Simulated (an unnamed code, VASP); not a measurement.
Cr: VASP beside the unnamed code

File INCAR:

```
SYSTEM = Cr
  PREC = Accurate
  ENCUT = 600
  EDIFF = 1E-6
  ISMEAR = 0
  SIGMA = 0.1
  LREAL = .False.
  LASPH = .True.
  NELM = 100
  ALGO = Fast
  ISIF = 3
  LWAVE = .False.
  LCHARG = .False.
  GGA = PS
  IBRION = 2
  NSW = 90
  EDIFFG = -0.04
```

Contents of KPOINTS:

```
Automatic mesh
0
Gamma
  8 8 8
  0 0 0
```

File POSCAR:

```
Cr
1.0
    0.0000000000      1.8400000000      1.8400000000
    1.8400000000      0.0000000000      1.8400000000
    1.8400000000      1.8400000000      0.0000000000
Cr
1
Direct
    0.0000000000      0.0000000000      0.0000000000
```

Input for the unnamed code:

```yaml
crystal:
  lattice:
    - [0.0, 1.84, 1.84]
    - [1.84, 0.0, 1.84]
    - [1.84, 1.84, 0.0]
  atoms:
    - { symbol: Cr, position: [0.0, 0.0, 0.0] }
basis:
  ecutwfc: 420
kpoints:
  mp_grid: { grid: [8, 8, 8] }
hamiltonian:
  xc: pbesol
scf:
  occupations: { method: gaussian, width: 0.1 }
  lower_state_search: "off"
output:
  forces: true
  stress: true
  eigenvalues: true
relax:
  adjacent_minimum: "off"
  f_tol: 0.04
  max_steps: 70
  cell: { stress_tol: 0.4 }
```

Alike in both runs: task relaxation of cell and atoms; functional PBEsol; k mesh 8 × 8 × 8; occupations gaussian, width 0.1 eV; no spin polarisation.

```csv
,VASP,unnamed code
version,VASP 6.6.1,unnamed code
potentials or method,"VASP PAW PBE potentials, release 64 (Cr_pv)","scalar-relativistic, plane waves, PAW"
plane-wave cutoff (eV),600,420
valence electrons in the cell,12,14
```

|  | VASP | unnamed code | unnamed code less VASP |
| --- | --- | --- | --- |
| gap on the k mesh at the Fermi level, each at its own relaxed structure (eV) | none | none | - |
| relaxed volume (Å³/atom) | 11.50 | 11.52 | +0.015 |
| relaxed cell length with the largest relative difference (Å) | 2.534 | 2.535 | +0.0011 |
| energy change over the relaxation (meV/atom) | -58 | -55 | +3.3 |

A gap of «none» marks a metal or a gap that the smearing closes. The two sets of potentials don't hold the same shells in valence.

Caveats: the k mesh is coarse (spacing up to 0.37 Å⁻¹), so the values aren't converged; the PAW data sets were made with another functional, which shifts forces and pressure a little (VASP); the run has no spin polarisation. Spin polarisation is off, so any magnetic state and its effect on volume and gap are missing.
